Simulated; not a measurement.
**ZrS: a line through a two-coordinate scan**

One line of a two-coordinate grid on ZrS (Fm-3m, No. 225; 2 atoms in the cell): volume per atom is varied, at total spin moment of the cell, held fixed = 0.875 μB.

The COD entry's cell or inner coordinates are ideal or old and differ from later refinements, so a difference from it is no clean test against experiment.

Program: an electronic-structure code. Level of theory: DFT PBE, scalar-relativistic, plane waves, PAW. These are calculated values, not measurements.

30 further runs of the same task are left out: 1 for a known fault of the program, 29 set aside as unsound or not needed. Runs told in other sessions of the task aren't counted.

### Step 1. The starting structure

Symmetry: Fm-3m, No. 225, cubic system. Conventional cell: a = 5.229 Å, b = 5.229 Å, c = 5.229 Å, α = 90.00°, β = 90.00°, γ = 90.00°. Zr (site symmetry m-3m) is surrounded by 6 S at 2.61 Å. S (site symmetry m-3m) is surrounded by 6 Zr at 2.61 Å.

Structure file:

```cif
data_structure
_symmetry_space_group_name_H-M 'Fm-3m'
_symmetry_Int_Tables_number 225
_cell_length_a 5.2290
_cell_length_b 5.2290
_cell_length_c 5.2290
_cell_angle_alpha 90.000
_cell_angle_beta 90.000
_cell_angle_gamma 90.000
_cell_volume 142.97
loop_
_atom_site_label
_atom_site_type_symbol
_atom_site_symmetry_multiplicity
_atom_site_Wyckoff_symbol
_atom_site_fract_x
_atom_site_fract_y
_atom_site_fract_z
_atom_site_occupancy
Zr1 Zr 4 a 0.00000 0.00000 0.00000 1
S1 S 4 b 0.50000 0.00000 0.00000 1
```

This cell was relaxed beforehand with the same method: volume 17.87 Å³/atom, gap on the mesh none (metal).

### Step 2. What is varied

The energy is mapped over volume and a fixed ferromagnetic moment.

First coordinate, volume per atom: 7 values from 14.65 to 21.09 Å³. Second coordinate, total spin moment of the cell, held fixed: 9 values from 0.000 to 1.000 μB.

Nothing else is relaxed (shape and fractional coordinates fixed). Points are written as (first, second).

### Step 3. The run at (15.73 Å³, 0.875 μB)

input.yaml

```yaml
crystal:
  lattice:
    - [0.0, 2.5054282053, 2.5054282053]
    - [2.5054282053, 0.0, 2.5054282053]
    - [2.5054282053, 2.5054282053, 0.0]
  atoms:
    - { symbol: Zr, position: [0.0, 0.0, 0.0], spin: 0.875 }
    - { symbol: S, position: [0.5, 0.5, 0.5] }
basis:
  ecutwfc: 420
kpoints:
  mp_grid: { grid: [16, 16, 16] }
hamiltonian:
  xc: pbe
  pseudopotentials: { kind: paw, paw: { folder: soft_1 } }
scf:
  occupations: { method: gaussian, width: 0.15 }
  lower_state_search: "off"
output:
  forces: true
  stress: true
  eigenvalues: true
  populations: true
magnetization:
  spin_polarized: true
  initial_magnetization: 0.875
  spin_locking: { lock_magnetization: hard }
```

Command:

```sh
$ dft run input.yaml --threads 2 --pin off --max-ram 4096MiB --backend cpu --events-out ev --progress --plain --runs-dir out
```

Standard output (excerpt; [...] marks lines left out):

```text
Warning: output.stress: scf.convergence.dr2_threshold = 1e-7 eV (the SCF's general default) is looser than the 2e-10 eV advised for a printed stress (1e-10 eV for each atom of the cell: 2). What an SCF threshold leaves in a stress goes as its square root, and in the free energy as the [...]
Warning: RAYON_NUM_THREADS=2 ignored (pool sized by the plan → 2); use --threads N
[...]
Pseudopotentials: kind: paw
Pseudopotential: Zr, paw, valence charge 12, recommended cutoff 420 eV (normal), <dir>
Pseudopotential: S, paw, valence charge 6, recommended cutoff 420 eV (normal), <dir>
Functional definition: PBE
[...]
Crystal: 2 atoms, lattice volume = 31.454 Å³
Basis set: ecut = 420 eV, 609 PW (Γ), exchange–correlation on 48×48×48 points (8 copies of the dense FFT grid, shifted against one another)
Bands: 14, of which v1, the nominal top of the filled ones, is band 9 counted from 1 (8 counted from 0)
Symmetry: 48 space group operations
Space group: Fm-3m (ITA 225), of the structure as read, at distance tolerance 3.2e-5 Å
Magnetic group: BNS 225.116 (UNI 1618), of the structure as read, at distance tolerance 3.2e-5 Å
k-points: 145 of 4096
[...]
Starting moments: Σ|m| = 0.875 μB on 1 of 2 sites
[...]
SCF iter   1: F=—  HF=-5088.210148 eV  |F-HF|=—  |Δ(HF+E_count)|=         —  Δρ=2.88e-2 (↑1.53e-2 ↓2.88e-2)  dr2=2.62e-1  dr2_m=9.55e-2  M=0.875 μB ∫|m|=0.875 μB  β_m=0.30  ethr=1.46e-3  ⟨swp⟩=1.0  Hψ=30728  notcnv=0
[...]
SCF iter   9: F=-5088.199368 eV  HF=-5088.199368 eV  |F-HF|=4.46e-11  |Δ(HF+E_count)|=   2.99e-9  Δρ=2.59e-7 (↑2.59e-7 ↓1.69e-7)  dr2=3.44e-12  dr2_m=1.26e-11  M=0.875 μB ∫|m|=0.875 μB  ethr=1.00e-12  ⟨swp⟩=1.0  Hψ=12704  notcnv=0
[...]
SCF converged after 9 iterations
Stability checked in part: among states of this total moment the steps that led to this state did not find it unstable. No probe was made; neither looks for a lower state of another moment (fixed_total_moment; see scf.lower_state_search)
Magnetization: 0.8750 μB (9.4375 up, 8.5625 down)
Absolute magnetization: 0.8750 μB (∫|ρ↑−ρ↓|, with the PAW one-centre terms)
Spin contamination: 0.0007 ħ² per cell (⟨S²⟩ above its minimum at these occupations)
Per-site moments (μB) at R_I (Å): [(0.377532469894864, 1.03348913468625), (0.1031957077352262, 1.03348913468625)]
Free energy (F): -5088.199368 eV
[...]
E sigma→0 (E₀):  -5088.193867 eV
Entropy (-TS):   -0.011001 eV (-5.500 meV/atom)
Fermi energy:    16.896818 (↑ 17.472323, ↓ 16.321312) eV
[...]
--- Forces (eV/Å), atoms counted from 1 ---
  atom   1  Zr    -0.00000000     0.00000000     0.00000000
  atom   2  S      0.00000000     0.00000000    -0.00000000
[...]
--- Stress (GPa, compression-positive) ---
       25.022506       0.000000       0.000000
        0.000000      25.022506      -0.000000
        0.000000      -0.000000      25.022506
  P = ⅓ Tr σ = 25.0225 GPa (250.225 kbar)
--- Band table (eV; the first three rows and the last of 290) ---
  k-point 0 ↑: bands = ["-32.7850", "-10.7913", "-10.7913", "-10.7913", "0.3886", "13.3639", "13.3639", "13.3639", "15.0859", "15.0859", "15.0859", "15.9727", "15.9727", "19.9113"]
[...]
--- Löwdin populations: 2 sites ---
  site symbol       q [e]    m [muB]
     0     Zr     11.8534     0.7541
     1      S      5.9852     0.0556
  spilling = 0.008969 (of n_electrons = 18.000000)
```

It took 8.8 s on 2 threads of Arm Neoverse N1, shared host; peak memory 0.36 GiB.

### Step 4. Point (16.80 Å³, 0.875 μB)

Edit input.yaml of step 3 so:

```diff
@@ -2,5 +2,5 @@
   lattice:
-    - [0.0, 2.5054282053, 2.5054282053]
-    - [2.5054282053, 0.0, 2.5054282053]
-    - [2.5054282053, 2.5054282053, 0.0]
+    - [0.0, 2.5611075123, 2.5611075123]
+    - [2.5611075123, 0.0, 2.5611075123]
+    - [2.5611075123, 2.5611075123, 0.0]
   atoms:
```

Command:

```sh
$ dft run input.yaml --threads 2 --pin off --max-ram 4096MiB --backend cpu --events-out ev --progress --plain --runs-dir out
```

Standard output (excerpt; [...] marks lines left out):

```text
[...]
SCF converged after 8 iterations
Stability checked in part: among states of this total moment the steps that led to this state did not find it unstable. No probe was made; neither looks for a lower state of another moment (fixed_total_moment; see scf.lower_state_search)
Magnetization: 0.8750 μB (9.4375 up, 8.5625 down)
Absolute magnetization: 0.8750 μB (∫|ρ↑−ρ↓|, with the PAW one-centre terms)
Spin contamination: 0.0008 ħ² per cell (⟨S²⟩ above its minimum at these occupations)
Per-site moments (μB) at R_I (Å): [(0.3997650866842179, 1.05645684882375), (0.09119000361252852, 1.05645684882375)]
Free energy (F): -5088.439590 eV
[...]
E sigma→0 (E₀):  -5088.433535 eV
Entropy (-TS):   -0.012110 eV (-6.055 meV/atom)
Fermi energy:    15.747696 (↑ 16.251066, ↓ 15.244325) eV
[...]
--- Forces (eV/Å), atoms counted from 1 ---
  atom   1  Zr    -0.00000000    -0.00000000    -0.00000000
  atom   2  S      0.00000000    -0.00000000    -0.00000000
[...]
--- Stress (GPa, compression-positive) ---
       11.611150       0.000000       0.000000
        0.000000      11.611150      -0.000000
        0.000000      -0.000000      11.611150
  P = ⅓ Tr σ = 11.6111 GPa (116.111 kbar)
--- Band table (eV; the first three rows and the last of 290) ---
  k-point 0 ↑: bands = ["-34.0996", "-12.1066", "-12.1066", "-12.1066", "-0.4616", "12.2022", "12.2022", "12.2022", "14.0886", "14.0886", "14.0886", "14.9013", "14.9013", "18.1205"]
[...]
--- Löwdin populations: 2 sites ---
  site symbol       q [e]    m [muB]
     0     Zr     11.7835     0.7711
     1      S      6.0638     0.0450
  spilling = 0.008486 (of n_electrons = 18.000000)
```

Run time: 8.9 s. Hardware: 2 threads of Arm Neoverse N1, shared host; peak memory 0.37 GiB.

### Step 5. Grid point (17.87 Å³, 0.875 μB)

Edit input.yaml of step 4 so:

```diff
@@ -2,5 +2,5 @@
   lattice:
-    - [0.0, 2.5611075123, 2.5611075123]
-    - [2.5611075123, 0.0, 2.5611075123]
-    - [2.5611075123, 2.5611075123, 0.0]
+    - [0.0, 2.6144917856, 2.6144917856]
+    - [2.6144917856, 0.0, 2.6144917856]
+    - [2.6144917856, 2.6144917856, 0.0]
   atoms:
```

Command:

```sh
$ dft run input.yaml --threads 2 --pin off --max-ram 4096MiB --backend cpu --events-out ev --progress --plain --runs-dir out
```

Standard output (excerpt; [...] marks lines left out):

```text
[...]
SCF converged after 8 iterations
Stability checked in part: among states of this total moment the steps that led to this state did not find it unstable. No probe was made; neither looks for a lower state of another moment (fixed_total_moment; see scf.lower_state_search)
Magnetization: 0.8750 μB (9.4375 up, 8.5625 down)
Absolute magnetization: 0.8750 μB (∫|ρ↑−ρ↓|, with the PAW one-centre terms)
Spin contamination: 0.0010 ħ² per cell (⟨S²⟩ above its minimum at these occupations)
Per-site moments (μB) at R_I (Å): [(0.42116269650372945, 1.07847786156), (0.08009365018597725, 1.07847786156)]
Free energy (F): -5088.526715 eV
[...]
E sigma→0 (E₀):  -5088.520034 eV
Entropy (-TS):   -0.013363 eV (-6.681 meV/atom)
Fermi energy:    14.718676 (↑ 15.157819, ↓ 14.279533) eV
[...]
--- Forces (eV/Å), atoms counted from 1 ---
  atom   1  Zr    -0.00000000     0.00000000    -0.00000000
  atom   2  S      0.00000000    -0.00000000     0.00000000
[...]
--- Stress (GPa, compression-positive) ---
        1.927914       0.000000       0.000000
        0.000000       1.927914      -0.000000
        0.000000       0.000000       1.927914
  P = ⅓ Tr σ = 1.9279 GPa (19.279 kbar)
--- Band table (eV; the first three rows and the last of 290) ---
  k-point 0 ↑: bands = ["-35.2822", "-13.2862", "-13.2862", "-13.2862", "-1.2044", "11.1794", "11.1794", "11.1794", "13.1898", "13.1898", "13.1898", "13.9394", "13.9394", "16.5417"]
[...]
--- Löwdin populations: 2 sites ---
  site symbol       q [e]    m [muB]
     0     Zr     11.7212     0.7863
     1      S      6.1337     0.0356
  spilling = 0.008057 (of n_electrons = 18.000000)
```

Wall time 11 s (2 threads of Arm Neoverse N1, shared host); peak memory 0.38 GiB.

### Step 6. The run at (18.94 Å³, 0.875 μB)

Edit input.yaml of step 5 so:

```diff
@@ -2,5 +2,5 @@
   lattice:
-    - [0.0, 2.6144917856, 2.6144917856]
-    - [2.6144917856, 0.0, 2.6144917856]
-    - [2.6144917856, 2.6144917856, 0.0]
+    - [0.0, 2.6657774813, 2.6657774813]
+    - [2.6657774813, 0.0, 2.6657774813]
+    - [2.6657774813, 2.6657774813, 0.0]
   atoms:
```

Command:

```sh
$ dft run input.yaml --threads 2 --pin off --max-ram 4096MiB --backend cpu --events-out ev --progress --plain --runs-dir out
```

Standard output (excerpt; [...] marks lines left out):

```text
Warning: output.stress: scf.convergence.dr2_threshold = 1e-7 eV (the SCF's general default) is looser than the 2e-10 eV advised for a printed stress (1e-10 eV for each atom of the cell: 2). What an SCF threshold leaves in a stress goes as its square root, and in the free energy as the [...]
Warning: RAYON_NUM_THREADS=2 ignored (pool sized by the plan → 2); use --threads N
[...]
[... 4 set-up lines as earlier in the session ...]
[...]
Crystal: 2 atoms, lattice volume = 37.888 Å³
Basis set: ecut = 420 eV, 725 PW (Γ), exchange–correlation on 54×54×54 points (8 copies of the dense FFT grid, shifted against one another)
Bands: 14, of which v1, the nominal top of the filled ones, is band 9 counted from 1 (8 counted from 0)
[... 1 set-up line as earlier in the session ...]
Space group: Fm-3m (ITA 225), of the structure as read, at distance tolerance 3.4e-5 Å
[...]
Spin contamination: 0.0011 ħ² per cell (⟨S²⟩ above its minimum at these occupations)
Per-site moments (μB) at R_I (Å): [(0.44169733837482666, 1.0996332110362501), (0.06979394968449151, 1.0996332110362501)]
Free energy (F): -5088.503184 eV
[...]
E sigma→0 (E₀):  -5088.495815 eV
Entropy (-TS):   -0.014738 eV (-7.369 meV/atom)
Fermi energy:    13.791139 (↑ 14.172631, ↓ 13.409648) eV
[...]
--- Forces (eV/Å), atoms counted from 1 ---
  atom   1  Zr    -0.00000000     0.00000000    -0.00000000
  atom   2  S      0.00000000    -0.00000000    -0.00000000
[...]
--- Stress (GPa, compression-positive) ---
       -5.063072       0.000000       0.000000
        0.000000      -5.063072       0.000000
       -0.000000       0.000000      -5.063072
  P = ⅓ Tr σ = -5.0631 GPa (-50.631 kbar)
--- Band table (eV; the first three rows and the last of 290) ---
  k-point 0 ↑: bands = ["-36.3502", "-14.3495", "-14.3495", "-14.3495", "-1.8600", "10.2732", "10.2732", "10.2732", "12.3751", "12.3751", "12.3751", "13.0709", "13.0709", "15.1426"]
[...]
--- Löwdin populations: 2 sites ---
  site symbol       q [e]    m [muB]
     0     Zr     11.6656     0.7998
     1      S      6.1963     0.0272
  spilling = 0.007673 (of n_electrons = 18.000000)
```

Run time: 11 s. Hardware: 2 threads of Arm Neoverse N1, shared host; peak memory 0.39 GiB.

### Step 7. The run at (20.02 Å³, 0.875 μB)

Edit input.yaml of step 6 so:

```diff
@@ -2,5 +2,5 @@
   lattice:
-    - [0.0, 2.6657774813, 2.6657774813]
-    - [2.6657774813, 0.0, 2.6657774813]
-    - [2.6657774813, 2.6657774813, 0.0]
+    - [0.0, 2.7151412684, 2.7151412684]
+    - [2.7151412684, 0.0, 2.7151412684]
+    - [2.7151412684, 2.7151412684, 0.0]
   atoms:
```

Command:

```sh
$ dft run input.yaml --threads 2 --pin off --max-ram 4096MiB --backend cpu --events-out ev --progress --plain --runs-dir out
```

Standard output (excerpt; [...] marks lines left out):

```text
Warning: output.stress: scf.convergence.dr2_threshold = 1e-7 eV (the SCF's general default) is looser than the 2e-10 eV advised for a printed stress (1e-10 eV for each atom of the cell: 2). What an SCF threshold leaves in a stress goes as its square root, and in the free energy as the [...]
Warning: RAYON_NUM_THREADS=2 ignored (pool sized by the plan → 2); use --threads N
[...]
[... 4 set-up lines as earlier in the session ...]
[...]
Crystal: 2 atoms, lattice volume = 40.032 Å³
Basis set: ecut = 420 eV, 749 PW (Γ), exchange–correlation on 54×54×54 points (8 copies of the dense FFT grid, shifted against one another)
Bands: 14, of which v1, the nominal top of the filled ones, is band 9 counted from 1 (8 counted from 0)
[... 2 set-up lines as earlier in the session ...]
[...]
Spin contamination: 0.0013 ħ² per cell (⟨S²⟩ above its minimum at these occupations)
Per-site moments (μB) at R_I (Å): [(0.4613423217352281, 1.1199957732149999), (0.06020208977886984, 1.1199957732149999)]
Free energy (F): -5088.399924 eV
[...]
E sigma→0 (E₀):  -5088.391806 eV
Entropy (-TS):   -0.016236 eV (-8.118 meV/atom)
Fermi energy:    12.950110 (↑ 13.279533, ↓ 12.620687) eV
[...]
--- Forces (eV/Å), atoms counted from 1 ---
  atom   1  Zr    -0.00000000     0.00000000    -0.00000000
  atom   2  S      0.00000000     0.00000000     0.00000000
[...]
--- Stress (GPa, compression-positive) ---
      -10.092215      -0.000000       0.000000
        0.000000     -10.092215      -0.000000
        0.000000       0.000000     -10.092215
  P = ⅓ Tr σ = -10.0922 GPa (-100.922 kbar)
--- Band table (eV; the first three rows and the last of 290) ---
  k-point 0 ↑: bands = ["-37.3187", "-15.3126", "-15.3126", "-15.3126", "-2.4437", "9.4655", "9.4655", "9.4655", "11.6324", "11.6324", "11.6324", "12.2819", "12.2819", "13.8966"]
[...]
--- Löwdin populations: 2 sites ---
  site symbol       q [e]    m [muB]
     0     Zr     11.6157     0.8121
     1      S      6.2524     0.0197
  spilling = 0.007328 (of n_electrons = 18.000000)
```

Run time: 12 s. Hardware: 2 threads of Arm Neoverse N1, shared host; peak memory 0.39 GiB.

### Step 8. The run at (21.09 Å³, 0.875 μB)

Edit input.yaml of step 7 so:

```diff
@@ -2,5 +2,5 @@
   lattice:
-    - [0.0, 2.7151412684, 2.7151412684]
-    - [2.7151412684, 0.0, 2.7151412684]
-    - [2.7151412684, 2.7151412684, 0.0]
+    - [0.0, 2.7627725412, 2.7627725412]
+    - [2.7627725412, 0.0, 2.7627725412]
+    - [2.7627725412, 2.7627725412, 0.0]
   atoms:
```

Command:

```sh
$ dft run input.yaml --threads 2 --pin off --max-ram 4096MiB --backend cpu --events-out ev --progress --plain --runs-dir out
```

Standard output (excerpt; [...] marks lines left out):

```text
Warning: output.stress: scf.convergence.dr2_threshold = 1e-7 eV (the SCF's general default) is looser than the 2e-10 eV advised for a printed stress (1e-10 eV for each atom of the cell: 2). What an SCF threshold leaves in a stress goes as its square root, and in the free energy as the [...]
Warning: RAYON_NUM_THREADS=2 ignored (pool sized by the plan → 2); use --threads N
[...]
[... 4 set-up lines as earlier in the session ...]
[...]
Crystal: 2 atoms, lattice volume = 42.176 Å³
Basis set: ecut = 420 eV, 869 PW (Γ), exchange–correlation on 54×54×54 points (8 copies of the dense FFT grid, shifted against one another)
Bands: 14, of which v1, the nominal top of the filled ones, is band 9 counted from 1 (8 counted from 0)
[... 1 set-up line as earlier in the session ...]
Space group: Fm-3m (ITA 225), of the structure as read, at distance tolerance 3.5e-5 Å
[...]
Spin contamination: 0.0015 ħ² per cell (⟨S²⟩ above its minimum at these occupations)
Per-site moments (μB) at R_I (Å): [(0.4800638482459713, 1.139643673245), (0.05125220817483967, 1.139643673245)]
Free energy (F): -5088.239473 eV
[...]
E sigma→0 (E₀):  -5088.230522 eV
Entropy (-TS):   -0.017901 eV (-8.950 meV/atom)
Fermi energy:    12.182840 (↑ 12.464887, ↓ 11.900793) eV
[...]
--- Forces (eV/Å), atoms counted from 1 ---
  atom   1  Zr    -0.00000000     0.00000000     0.00000000
  atom   2  S      0.00000000     0.00000000    -0.00000000
[...]
--- Stress (GPa, compression-positive) ---
      -13.682991      -0.000000       0.000000
       -0.000000     -13.682991      -0.000000
        0.000000      -0.000000     -13.682991
  P = ⅓ Tr σ = -13.6830 GPa (-136.830 kbar)
--- Band table (eV; the first three rows and the last of 290) ---
  k-point 0 ↑: bands = ["-38.2008", "-16.1894", "-16.1894", "-16.1894", "-2.9678", "8.7412", "8.7412", "8.7412", "10.9515", "10.9515", "10.9515", "11.5610", "11.5610", "12.7812", "19.1470", "22.9996", "22.9996", "22.9996"]
[...]
--- Löwdin populations: 2 sites ---
  site symbol       q [e]    m [muB]
     0     Zr     11.5706     0.8232
     1      S      6.3031     0.0130
  spilling = 0.007017 (of n_electrons = 18.000000)
```

Wall time 16 s (2 threads of Arm Neoverse N1, shared host); peak memory 0.43 GiB.

### Step 9. The line in numbers

| volume per atom (Å³) | step | energy (meV/atom) | pressure (GPa) |
| --- | --- | --- | --- |
| 14.65 | – | 390 | 43.7 |
| 15.73 | 3 | 164 | 25.0 |
| 16.80 | 4 | 44 | 11.6 |
| 17.87 | 5 | 0 | 1.9 |
| 18.94 | 6 | 12 | −5.1 |
| 20.02 | 7 | 63 | −10.1 |
| 21.09 | 8 | 144 | −13.7 |

Energies count from the lowest point of the line. Rows without a step come from runs not printed here or follow by symmetry.

In words: Of the points computed the energy is lowest at 17.87 Å³. A parabola through the lowest point and its two neighbours puts the minimum at 18.180 Å³, with a curvature of about 48 meV/atom per (Å³)². The highest point computed, at 14.65 Å³, lies 390 meV/atom above the lowest. This is one cut through a surface in two coordinates; the map's lowest point lies off it.
